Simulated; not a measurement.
The cell is COD entry 9008620, as deposited and not checked against the literature; nothing was relaxed.

CsCl: DFT, PBE, all-electron PAW with datasets made for the crystal, scalar-relativistic.

```yaml
crystal:
  lattice:
    - [0.0, 3.51, 3.51]
    - [3.51, 0.0, 3.51]
    - [3.51, 3.51, 0.0]
  atoms:
    - { symbol: Cs, position: [0.0, 0.0, 0.0] }
    - { symbol: Cl, position: [0.5, 0.5, 0.5] }
kpoints:
  mp_grid: { grid: [6, 6, 6] }
  band_path:
    path:
      - [0.0, 0.0, 0.0]
      - [0.5, 0.0, 0.5]
      - [0.625, 0.25, 0.625]
      - [0.375, 0.375, 0.75]
      - [0.0, 0.0, 0.0]
      - [0.5, 0.5, 0.5]
      - [0.5, 0.25, 0.75]
      - [0.5, 0.0, 0.5]
    npoints: 8
scf:
  occupations: { method: fermi_dirac, width: 0.02 }
hamiltonian:
  xc: pbe
  pseudopotentials: { kind: all_electron, datasets: crystal }
output:
  forces: true
  stress: true
  eigenvalues: true
  efg: { contact_densities: true }
```

Output:

```
hamiltonian.pseudopotentials.datasets: crystal makes datasets for this crystal and solves the spheres of its atoms anew in each pass: cutoff 200.0 eV, the density's 800.0 eV; for an error of 0.50 meV an atom under PBE, 1.0 meV for the cell; an energy difference from a run of another recipe may be off by several times the error for the cell, under r2SCAN by more, where some 0.1 meV an atom stays at smaller errors; Cl in spheres of 1.376 Å, 7 of its electrons in bands; Cs in spheres of 1.376 Å, 9 of its electrons in bands
Cs: output.efg is read without spin–orbit coupling, which moves field gradients at and beside such atoms by some per cent and up to a factor of two; PAW files take it under magnetization.noncollinear and magnetization.spin_orbit
Engine: dft
Pseudopotentials: kind: all_electron
Pseudopotential: Cs, paw, valence charge 9, recommended cutoff 200 eV (normal), Koelling and Harmon's equation, gaussian nucleus
Pseudopotential: Cl, paw, valence charge 7, recommended cutoff 200 eV (normal), Koelling and Harmon's equation, gaussian nucleus
Functional definition: PBE
  parameter kappa = 0.804
  parameter beta = 0.06672455060314922
  exchange = pbe_x(kappa = kappa, mu = beta*pi^2/3)
  correlation = pbe_c(beta = beta)
Crystal: 2 atoms, lattice volume = 86.487 Å³
Basis set: ecut = 200 eV, 537 PW (Γ), exchange–correlation on 48×48×48 points (8 copies of the dense FFT grid, shifted against one another)
Bands: 12, of which v1, the nominal top of the filled ones, is band 8 counted from 1 (7 counted from 0)
Symmetry: 48 space group operations
Space group: Fm-3m (ITA 225), of the structure as read, at distance tolerance 4.4e-5 Å
k-points: 16 of 216
Non-local potential: Cs, projectors of the file, l = 0: 2, l = 1: 1, l = 2: 2, l = 3: 2
Non-local potential: Cl, projectors of the file, l = 0: 1, l = 1: 2
PAW form: soft (Blöchl's): semilocal exchange-correlation on the pseudo side does not see the compensation charge
PAW one-centre angular grid: Cs, 194 points (default); XC on its mesh's 1853 points in the sphere
PAW one-centre angular grid: Cl, 110 points (default); XC on its mesh's 1981 points in the sphere
Initial density: superposition of atomic densities (neutral atoms: chi_scale 0, normalization atom)
Initial wavefunctions: pseudopotential atomic-orbital guess
Functional: x = pbe(κ = 0.804, μ = 0.2195149727645171), c = pbe(β = 0.06672455060314922)
iter 1 solved again at ethr=9.88e-3 eV; its pass at ethr=1.00e-1 eV (dr2=1.58e0 eV) is discarded
SCF iter   1: F=—  HF=-224448.027974 eV  |F-HF|=—  |Δ(HF+E_count)|=         —  Δρ=2.58e-2  dr2=1.57e0  ethr=9.88e-3  ⟨swp⟩=3.8  Hψ=1104  notcnv=0
preconditioner: auto → none  [insulator: Δε(μ)=5.786 eV  Ē_g=12.365 eV  σ=0.020 eV  W_gap=1.00  n_scr=14 (ndim 8)  ℏωp=14.9 eV  f_vac=0.001  D(μ)=0.00/eV (n_scr^D=0)  ε∞_Penn≈2.5]
iter 2 solved again at ethr=7.33e-4 eV; its pass at ethr=9.81e-3 eV (dr2=1.17e-1 eV) is discarded
SCF iter   2: F=—  HF=-224447.545968 eV  |F-HF|=—  |Δ(HF+E_count)|=   4.82e-1  Δρ=1.27e-2  dr2=1.19e-1  ethr=7.33e-4  ⟨swp⟩=3.2  Hψ=1009  notcnv=1  defer=8
SCF iter   3: F=—  HF=-224447.540376 eV  |F-HF|=—  |Δ(HF+E_count)|=   5.59e-3  Δρ=4.63e-3  dr2=2.03e-2  ethr=7.33e-4  ⟨swp⟩=3.4  Hψ=466  notcnv=0  defer=4
SCF iter   4: F=—  HF=-224447.549475 eV  |F-HF|=—  |Δ(HF+E_count)|=   9.10e-3  Δρ=3.65e-4  dr2=1.32e-4  ethr=1.27e-4  ⟨swp⟩=5.1  Hψ=555  notcnv=0  defer=6
SCF iter   5: F=—  HF=-224447.549895 eV  |F-HF|=—  |Δ(HF+E_count)|=   4.19e-4  Δρ=1.17e-4  dr2=6.99e-6  ethr=8.28e-7  ⟨swp⟩=3.6  Hψ=587  notcnv=0  defer=9
SCF iter   6: F=—  HF=-224447.549833 eV  |F-HF|=—  |Δ(HF+E_count)|=   6.18e-5  Δρ=3.68e-5  dr2=6.14e-7  ethr=4.37e-8  ⟨swp⟩=3.3  Hψ=443  notcnv=0  defer=4
SCF iter   7: F=—  HF=-224447.549833 eV  |F-HF|=—  |Δ(HF+E_count)|=   2.45e-8  Δρ=9.32e-6  dr2=5.78e-8  ethr=3.84e-9  ⟨swp⟩=3.2  Hψ=456  notcnv=0  defer=4
SCF iter   8: F=-224447.549833 eV  HF=-224447.549833 eV  |F-HF|=3.49e-10  |Δ(HF+E_count)|=   3.90e-8  Δρ=9.34e-7  dr2=7.83e-10  ethr=3.62e-10  ⟨swp⟩=3.1  Hψ=450  notcnv=0  defer=2
SCF 1 converged in 8 iterations: F = -224447.549834 eV  dr2 = 7.83e-10
  Residual-converged pass: ⟨swp⟩=4.0  Hψ=506  notcnv=0  max |occ|·‖R‖ = 5.0e-6 eV (tolerance 5.3e-6 eV)  dr2=7.86e-10  dr2_onsite=4.40e-10  max |Δocc| = 0.0e0
  greatest PAW one-centre occupation: 0.919 electrons in one spin orbital (limit 2), on the Cs atom at site 0 (counted from 0), in its partial waves of l = 0
NSCF: frozen V_eff on 57 k-points
SCF converged after 8 iterations
Free energy (F): -224447.549834 eV
Harris-Foulkes:  -224447.549834 eV  (|F-HF|=3.49e-10)
Internal energy: -224447.549834 eV  (E = F + TS)
E sigma→0 (E₀):  -224447.549834 eV
Past the cutoff: the bands carry plane waves up to 1.75 times it, of which those up to 1.5 times it add -0.000102 eV an atom, each by itself; the spheres take 0.000069 eV an atom off the energy for waves past 1.75 times it
By the cutoff:   a pressure is off by up to 0.004 GPa (1.2 times the spheres' own share and the shells' term, over an atom's volume, and 0.004 GPa: a bound that held against runs at twice the plane waves)
Past the cutoffs: a stress includes 0.0002 GPa for waves and charges beyond them, in addition to the slope of what the spheres take
In the spheres:  the bands' charges fall short by 3.0e-6 e at most (sound up to 1e-3)
Fermi energy:    5.205973 eV
--- Per-component energies (eV) ---
  The terms above E_closure are by the made datasets' own strengths, without shells solved beside the bands.
--- Forces (eV/Å), atoms counted from 1 ---
  atom   1  Cs    -0.00000000     0.00000000    -0.00000000
  atom   2  Cl     0.00000000    -0.00000000    -0.00000000
  max |Σ_I F_I| component: 6.34e-30 eV/Å
--- Stress (GPa, compression-positive) ---
        0.316134       0.000000      -0.000000
        0.000000       0.316134       0.000000
       -0.000000       0.000000       0.316134
  P = ⅓ Tr σ = 0.3161 GPa (3.161 kbar)
--- PAW observables at the nuclei: V_zz in 10²¹ V/m², potentials from the cell's mean, atoms counted from 1 ---
  atom   1  Cs V_zz =    -0.000000   η = 0.0000   by run symmetry: forbidden
            electrostatic potential = -9371.595596 V   contact ρ = 1900306.987344 e/Å³
  atom   2  Cl V_zz =    -0.000000   η = 0.0000   by run symmetry: forbidden
            electrostatic potential = -1774.313821 V   contact ρ = 24118.744774 e/Å³
--- Band table (eV; the first three rows and the last of 16) ---
  k-point 0: bands = ["-16.2275", "-9.1605", "-2.9486", "-2.9486", "-2.9486", "2.6984", "2.6984", "2.6984", "7.6238", "9.7442"]
  k-point 1: bands = ["-16.2194", "-9.1747", "-2.9766", "-2.9517", "-2.9517", "2.5192", "2.6102", "2.6102", "8.1879", "9.6284"]
  k-point 2: bands = ["-16.2030", "-9.2033", "-3.0326", "-2.9577", "-2.9577", "2.2185", "2.4439", "2.4439", "9.3343", "9.8144"]
  k-point 15: bands = ["-16.1863", "-9.1779", "-3.2926", "-3.1713", "-3.0100", "2.4229", "2.6935", "2.6980", "8.8708", "10.4485"]
```

Run time: the run behind this (2 atoms in its input) needed 6.3 s of wall time on one thread (processor not recorded). The program was a development build.
